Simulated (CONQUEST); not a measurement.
Ge:

```
Ge
1.0
     4.00068    0.00000    0.00000
     0.00000    4.00068    0.00000
     0.00000    0.00000    5.65782
Ge
4
Direct
  0.00000 0.50000 0.25000
  0.50000 0.00000 0.75000
  0.00000 0.00000 0.50000
  0.50000 0.50000 0.00000
```

```yaml
Program: CONQUEST 1.3
Task: single point
Functional: PBEsol
Potentials_or_basis: PseudoDojo NC PBEsol, DZP, grid cutoff 120 Ha
k_mesh: 7 × 7 × 5
Occupations: fermi-dirac, width 0.05 eV
Spin: no spin polarisation
```

On this cell: pressure 1.2 GPa; largest force zero by symmetry; band gap on the k mesh none (metal or under the smearing width).

The same run follows on a disturbed copy (atoms moved at random, drawn with an rms of 0.05 Å):

```xyz
4
Lattice="4.0007 0.0000 0.0000 0.0000 4.0007 0.0000 0.0000 0.0000 5.6578" Properties=species:S:1:pos:R:3 pbc="T T T"
Ge    0.0018    2.0558    1.3981
Ge    2.0021    0.0554    4.2270
Ge    0.0063    0.0081    2.7804
Ge    2.0066    2.0084    5.6093
```

Q: What changes?

A: The energy (extrapolated to zero smearing) moves by +9.5 meV/atom; pressure 1.3 GPa; largest force 0.691 eV/Å; band gap on the k mesh none (metal or under the smearing width).

Forces on the atoms (eV/Å):
```
Ge   0.045 -0.576 -0.380
Ge   0.045 -0.576 -0.380
Ge  -0.041  0.572  0.379
Ge  -0.041  0.572  0.379
```

Caveats: the box holds several primitive cells, so bands are folded and the points are those of the box's own zone; the basis of atomic orbitals isn't converged, which shifts pressures, moduli and gaps; the run breaks the cell's symmetry a little (some runs).

Time and hardware: of two timed runs behind this (PBEsol single point), the shorter took 45 s of wall time and the longer 47 s, on one thread of Intel Xeon Platinum 8488C (Sapphire Rapids). Launch command: `OMP_NUM_THREADS=1 Conquest`. The hosts were shared with other jobs, which can slow a run.
